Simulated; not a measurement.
Below is a relaxed structure of Zn2SeS. It was relaxed at this level from a Materials Project cell.

Theory: DFT PBE, scalar-relativistic, plane waves, PAW. Cutoff 420 eV, Γ-centred mesh, Gaussian smearing, no spin polarisation.

```yaml
crystal:
  lattice:
    - [3.95028, 0.00000, 0.00000]
    - [0.00000, 3.95028, 0.00000]
    - [0.00000, 0.00000, 5.58667]
  atoms:
    - { symbol: Zn, position: [0.50000, 0.00000, 0.76307] }
    - { symbol: Zn, position: [0.00000, 0.50000, 0.23693] }
    - { symbol: Se, position: [0.00000, 0.00000, 0.50000] }
    - { symbol: S, position: [0.50000, 0.50000, 0.00000] }
```

Energies over the elements count from the elements' standard structures at the same level, with no fitted energy shifts.

Q: Find its symmetry and describe it.

A: P-4m2 (No. 115), with Se and S ordered on zinc blende sites. Conventional cell: a = 3.950 Å, c = 5.587 Å. Around Zn lie 2 S at 2.38 Å and 2 Se at 2.46 Å; Se has 4 Zn at 2.46 Å; S has 4 Zn at 2.38 Å.

Q: What is its formation energy per atom?

A: −0.758 eV/atom. It lies below the elements, which doesn't yet make it stable against other compounds or structures.

Q: Is it a metal?

A: No, the gap on the 8×8×6 mesh is 1.48 eV.

The last run used an 8×8×6 mesh (in the run's order of axes) for its 4-atom cell and Gaussian smearing of 0.02 eV. Kohn–Sham gaps at this level usually fall short of measured ones. The reference forms of S and Se are held partly by dispersion forces, which this level lacks. A later test with randomly moved atoms came back to the same energy, though modes that don't fit the test's cell weren't probed.

Wall times with 4 atoms in the input, where recorded: PBE single point, 3.4 s; PBE cell relaxation, 53 s. They ran on one thread of AMD EPYC 7R43 (Zen 3). Launch command: `dft run input.yaml --threads 1 --pin off --max-ram 2560MiB --backend cpu --events-out ev --progress --plain --runs-dir out`. The times give a sense of scale, and aren't a controlled comparison. The hosts were shared with other jobs. The program was a development build.
